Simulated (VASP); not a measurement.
# SnS: single point with PBE

The system is SnS.

```
Sn S
1.0
     0.00000    2.90000    2.90000
     2.90000    0.00000    2.90000
     2.90000    2.90000    0.00000
Sn S
1 1
Direct
  0.50000 0.50000 0.50000
  0.00000 0.00000 0.00000
```

Measurements of this composition are mostly on another form, of space group No. 62.

- Program: VASP 6.6.1
- Task: single point
- Functional: PBE
- Potentials or basis: VASP PAW PBE potentials, release 64 (Sn_d, S)
- Cutoff: 520 eV
- k mesh: 8 × 8 × 8
- Occupations: fermi-dirac, width 0.05 eV
- Spin: no spin polarisation
- Dipole correction: no
- Further INCAR settings: ALGO = Fast; EDIFF = 1e-07; NBANDS = 17

| Item | Value |
| --- | --- |
| Pressure | 1.3 GPa |
| Band gap on the k mesh | 0.63 eV, direct |

Levels at points of the mesh, in eV from the valence-band top:
| k point | band 7 | band 8 | band 9 | band 10 | band 11 | band 12 | band 13 | band 14 |
| --- | --- | --- | --- | --- | --- | --- | --- | --- |
| (0.00, 0.00, 0.00) | -4.83 | -2.61 | -2.61 | -2.61 | 4.81 | 4.81 | 4.81 | 5.95 |
| (0.50, 0.00, 0.00) | -8.28 | -2.40 | -2.40 | 0.00 | 0.63 | 1.44 | 1.44 | 8.31 |
| (0.50, 0.50, 0.00) | -5.87 | -5.86 | -4.00 | -4.00 | 3.01 | 5.44 | 5.44 | 5.52 |

Wall time 25 s on 1 thread of Intel(R) Xeon(R) Platinum 8488C (Sapphire Rapids), on a shared host, peak memory 0.18 GiB.

Caveat: spin-orbit coupling is left out, which moves the levels of the heavy elements. A k mesh can miss the band edges.
